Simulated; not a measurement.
## A vibration from a frozen displacement in SrMg

These are results of an electronic-structure code, DFT PBEsol, scalar-relativistic, plane waves, PAW, not measurements. Settings: plane waves to 420 eV, k-mesh 12×12×12 (Γ-centred), Gaussian smearing 0.15 eV. No spin polarisation. Energies are free energies at this smearing, counted from the undisturbed cell; pressure is positive in compression.

The starting cell (as given, not relaxed at this level; it stands at 4.9 GPa, and it needn't be the usual structure):

```xyz
2
Lattice="3.9000 0.0000 0.0000 0.0000 3.9000 0.0000 0.0000 0.0000 3.9000" Properties=species:S:1:pos:R:3 pbc="T T T"
Sr    1.9500    1.9500    1.9500
Mg    0.0000    0.0000    0.0000
```

Every Mg atom is moved by x along the Cartesian unit vector (-0.577, -0.577, -0.577); the cell and all other atoms stay fixed. The cell's volume is 59.32 Å³; the moved atoms weigh 24.305 u together and the others 87.620 u. Some rows repeat others by symmetry and weren't run.

```
  x (Å)  ΔE (meV/cell) total force on the moved atoms along the move (eV/Å) pressure (GPa)
-0.3000         147.54                                                1.0091          5.5594
-0.2625         112.28                                                0.8724          5.4045
-0.2250          82.06                                                0.7401          5.2702
-0.1875          56.73                                                0.6112          5.1565
-0.1500          36.17                                                0.4855          5.0636
-0.1125          20.29                                                0.3620          4.9913
-0.0750           9.00                                                0.2404          4.9396
-0.0375           2.25                                                0.1199          4.9087
 0.0000           0.00                                                0.0000          4.8984
 0.0375           2.25                                               -0.1199          4.9087
 0.0750           9.00                                               -0.2404          4.9396
 0.1125          20.29                                               -0.3620          4.9913
 0.1500          36.17                                               -0.4855          5.0636
 0.1875          56.73                                               -0.6112          5.1565
 0.2250          82.06                                               -0.7401          5.2702
 0.2625         112.28                                               -0.8724          5.4045
 0.3000         147.54                                               -1.0091          5.5594
```

Problem. What frequency belongs to this motion?

Solution. The force constant is k = −dF/dx = 3.196 eV/Å², from the parabola through x = -0.0375, 0 and 0.0375. In every cell the moved atoms swing against the rest, so the mass is μ = m₁m₂/(m₁ + m₂) = 19.027 u, and ν̃ = 521.5 cm⁻¹ × √(|k|/μ) = 214 cm⁻¹, at this cell's pressure of 4.9 GPa. To first order in x, and within 1 %, the force on every atom lies along the move and, within each of the two groups, in proportion to the atom's mass, so this is itself a mode at the zone centre of this cell.

Problem. How far does the harmonic law reach?

Solution. At x = -0.300 Å, kx²/2 = 143.83 meV against the computed 147.54 meV (+2.6 %): the well is still close to harmonic there.

Problem. The pressure changes with x². What does that say about the frequency under compression?

Solution. With E = k(V)x²/2, k ∝ V^(−2γ) and x scaling with the cell as V^(1/3), P − P0 = −∂E/∂V = (2γ − 2/3) ΔE/V. At x = 0.0750 Å, V(P − P0) = 59.32 × 0.04126 / 160.2 eV = 15.28 meV and ΔE = 9.00 meV, so γ = 1/3 + V(P − P0)/(2ΔE) = 1.18. This is the Grüneisen parameter of the motion under uniform scaling of the cell: shrinking the cell evenly by 1 % in volume raises the frequency by about 1.18 %.

In a metal these slopes depend on the k mesh and the smearing.

Timing: 9 of the runs behind this (PBEsol single point; inputs of 2 atoms) needed 4.8 to 15 s of wall time each (median 14 s), on one thread of Arm Neoverse V1 or Arm Neoverse V2. Launch command: `dft run input.yaml --threads 1 --pin off --max-ram 2560MiB --backend cpu --events-out ev --progress --plain --runs-dir out`. The hosts were shared, so the times are rough. The program was a development build.
